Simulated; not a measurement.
The calculation used DFT r2SCAN, scalar-relativistic, plane waves, PAW.

Structure of LiNbO3:

```yaml
crystal:
  lattice:
    - [2.51967, -4.83570, 0.04804]
    - [2.51967, 4.83570, 0.04804]
    - [-1.10267, 0.00000, 4.93180]
  atoms:
    - { symbol: Li, position: [0.33569, 0.66431, 0.50000] }
    - { symbol: Li, position: [0.66431, 0.33569, 0.50000] }
    - { symbol: Nb, position: [0.15596, 0.84404, 0.00000] }
    - { symbol: Nb, position: [0.84404, 0.15596, 0.00000] }
    - { symbol: O, position: [0.80273, 0.80273, 0.79758] }
    - { symbol: O, position: [0.19727, 0.19727, 0.20242] }
    - { symbol: O, position: [0.03531, 0.45180, 0.76367] }
    - { symbol: O, position: [0.54820, 0.96469, 0.23633] }
    - { symbol: O, position: [0.96469, 0.54820, 0.23633] }
    - { symbol: O, position: [0.45180, 0.03531, 0.76367] }
```

Plane waves to 500 eV, a k mesh through Γ of 6×6×6 on the computed 10-atom cell and Gaussian smearing (0.02 eV); no spin polarisation.

Levels along Γ–Y–M–A–Γ | L2–Γ–V2, in eV from a zero inside the gap, sorted by energy at each point. Points in fractions of the primitive reciprocal vectors: Γ (0.000 0.000 0.000), Y (-0.500 0.500 0.000), M (-0.500 0.500 0.500), A (0.000 0.000 0.500), L2 (-0.500 0.000 0.500), V2 (-0.500 0.000 0.000).
| point | k (1/Å, with 2π) | band 31 | band 32 | band 33 | band 34 | band 35 | band 36 | band 37 |
| --- | --- | --- | --- | --- | --- | --- | --- | --- |
| Γ | 0.000 | -2.50 | -2.42 | -2.30 | -2.13 | 2.40 | 2.54 | 2.79 |
| - | 0.093 | -2.55 | -2.40 | -2.29 | -2.14 | 2.39 | 2.53 | 2.71 |
| - | 0.186 | -2.62 | -2.42 | -2.27 | -2.15 | 2.37 | 2.49 | 2.62 |
| - | 0.278 | -2.66 | -2.48 | -2.25 | -2.16 | 2.32 | 2.40 | 2.57 |
| - | 0.371 | -2.66 | -2.57 | -2.26 | -2.15 | 2.25 | 2.29 | 2.57 |
| - | 0.464 | -2.65 | -2.59 | -2.30 | -2.13 | 2.16 | 2.19 | 2.58 |
| - | 0.557 | -2.57 | -2.57 | -2.35 | -2.12 | 2.10 | 2.13 | 2.60 |
| Y | 0.650 | -2.56 | -2.52 | -2.39 | -2.12 | 2.08 | 2.10 | 2.60 |
| - | 0.740 | -2.57 | -2.51 | -2.40 | -2.16 | 2.10 | 2.10 | 2.60 |
| - | 0.831 | -2.60 | -2.50 | -2.40 | -2.28 | 2.12 | 2.15 | 2.61 |
| - | 0.922 | -2.66 | -2.47 | -2.46 | -2.39 | 2.14 | 2.22 | 2.61 |
| - | 1.012 | -2.74 | -2.56 | -2.43 | -2.41 | 2.16 | 2.30 | 2.62 |
| - | 1.103 | -2.78 | -2.60 | -2.41 | -2.39 | 2.17 | 2.37 | 2.62 |
| - | 1.194 | -2.81 | -2.63 | -2.42 | -2.37 | 2.18 | 2.42 | 2.62 |
| M | 1.284 | -2.83 | -2.63 | -2.42 | -2.35 | 2.18 | 2.44 | 2.62 |
| - | 1.377 | -2.85 | -2.63 | -2.50 | -2.30 | 2.20 | 2.46 | 2.62 |
| - | 1.470 | -2.88 | -2.60 | -2.56 | -2.25 | 2.23 | 2.50 | 2.61 |
| - | 1.562 | -2.85 | -2.54 | -2.54 | -2.22 | 2.28 | 2.56 | 2.60 |
| - | 1.655 | -2.76 | -2.49 | -2.44 | -2.20 | 2.31 | 2.59 | 2.65 |
| - | 1.748 | -2.67 | -2.48 | -2.34 | -2.17 | 2.32 | 2.60 | 2.73 |
| - | 1.841 | -2.60 | -2.50 | -2.27 | -2.15 | 2.32 | 2.61 | 2.79 |
| A | 1.934 | -2.58 | -2.53 | -2.24 | -2.14 | 2.32 | 2.62 | 2.81 |
| - | 2.024 | -2.62 | -2.50 | -2.26 | -2.14 | 2.33 | 2.61 | 2.81 |
| - | 2.115 | -2.63 | -2.46 | -2.29 | -2.14 | 2.33 | 2.60 | 2.81 |
| - | 2.206 | -2.58 | -2.43 | -2.34 | -2.15 | 2.35 | 2.59 | 2.80 |
| - | 2.296 | -2.51 | -2.42 | -2.39 | -2.16 | 2.36 | 2.57 | 2.79 |
| - | 2.387 | -2.46 | -2.41 | -2.38 | -2.17 | 2.38 | 2.55 | 2.79 |
| - | 2.478 | -2.49 | -2.41 | -2.32 | -2.15 | 2.39 | 2.54 | 2.79 |
| Γ | 2.568 | -2.50 | -2.42 | -2.30 | -2.13 | 2.40 | 2.54 | 2.79 |
| L2 | 2.568 | -2.93 | -2.58 | -2.57 | -2.47 | 2.15 | 2.39 | 2.48 |
| - | 2.692 | -2.80 | -2.56 | -2.55 | -2.46 | 2.16 | 2.37 | 2.51 |
| - | 2.816 | -2.69 | -2.57 | -2.45 | -2.43 | 2.17 | 2.35 | 2.56 |
| - | 2.940 | -2.68 | -2.57 | -2.38 | -2.29 | 2.21 | 2.36 | 2.61 |
| - | 3.064 | -2.69 | -2.52 | -2.36 | -2.17 | 2.27 | 2.39 | 2.66 |
| - | 3.187 | -2.61 | -2.46 | -2.35 | -2.10 | 2.33 | 2.45 | 2.71 |
| - | 3.311 | -2.54 | -2.42 | -2.32 | -2.11 | 2.38 | 2.51 | 2.76 |
| Γ | 3.435 | -2.50 | -2.42 | -2.30 | -2.13 | 2.40 | 2.54 | 2.79 |
| - | 3.537 | -2.54 | -2.42 | -2.33 | -2.12 | 2.39 | 2.52 | 2.76 |
| - | 3.639 | -2.63 | -2.48 | -2.37 | -2.07 | 2.37 | 2.47 | 2.69 |
| - | 3.741 | -2.75 | -2.58 | -2.37 | -2.05 | 2.31 | 2.43 | 2.63 |
| - | 3.843 | -2.85 | -2.60 | -2.36 | -2.06 | 2.23 | 2.42 | 2.59 |
| - | 3.945 | -2.75 | -2.59 | -2.33 | -2.11 | 2.15 | 2.43 | 2.56 |
| - | 4.047 | -2.72 | -2.59 | -2.29 | -2.17 | 2.09 | 2.45 | 2.53 |
| V2 | 4.149 | -2.76 | -2.58 | -2.24 | -2.22 | 2.06 | 2.48 | 2.50 |

This form isn't the usual stable structure of the compound.

Cost: 1 run of about 4 core-minutes, on Intel Xeon Platinum 8375C (Ice Lake) (shared hosts).